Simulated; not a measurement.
Crystal: HfN.

```
CELL_PARAMETERS angstrom
0.00000 2.25600 2.25600
2.25600 0.00000 2.25600
2.25600 2.25600 0.00000
ATOMIC_POSITIONS crystal
Hf 0.00000 0.00000 0.00000
N 0.50000 0.50000 0.50000
```

Program: an electronic-structure code. Alike in all runs: task band structure; potentials or basis all-electron LAPW, scalar-relativistic; no spin polarisation; cell as given; k mesh 10 × 10 × 10; smearing fermi-dirac 0.05 eV; basis error allowed 0.001 eV/atom.

**Question.** Order these runs on this cell by their pressure, lowest first.
A. level LDA; cutoff (eV) 343
B. level revPBE; cutoff (eV) 344
C. level r2SCAN; cutoff (eV) 344

**Answer.** A (-8.2 GPa), C (2.6 GPa), B (10.0 GPa).

Runs at the PBE level aren't shown here.

Run times: 3 timed runs behind this (inputs of 2 atoms) took 15 to 29 s of wall time each, on one thread of Arm Neoverse N1 or Intel Xeon Platinum 8488C (Sapphire Rapids). The hosts were shared, and the program was a development build.
